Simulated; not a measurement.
Runs of the program on Rh. The structure is cubic, space group Fm-3m (No. 225). Conventional cell: a = 3.796 Å, b = 3.796 Å, c = 3.796 Å, α = 90.00°, β = 90.00°, γ = 90.00°. Rh (site symmetry m-3m) has 12 Rh at 2.68 Å as nearest neighbours.

```tsv
task	level	cutoff (eV)	pressure (GPa)	V0 of scaled cells (Å³/atom)	B0 (GPa)
band structure	r2SCAN	278	0.9	-	-
band structure	LDA	278	(b)	-	-
band structure	PBE	278	7.2	-	-
band structure	PBEsol	278	-3.7	-	-
equation of state	LDA	-	-	13.22	319
equation of state	r2SCAN	-	-	(a)	282
```

Alike in all rows: potentials or basis all-electron LAPW, scalar-relativistic; no spin polarisation; cell as given; k mesh 12 × 12 × 12; smearing fermi-dirac 0.05 eV; basis error allowed 0.001 eV/atom.

Q: Estimate the missing entries.

A: (a) 13.71; (b) -9.9.

Timing: 6 timed runs behind this took 8.1 to 83 s of wall time each (median 9.8 s), on one thread of Arm Neoverse N1 or Arm Neoverse V1. The hosts were shared, so the times are rough. The program was a development build.
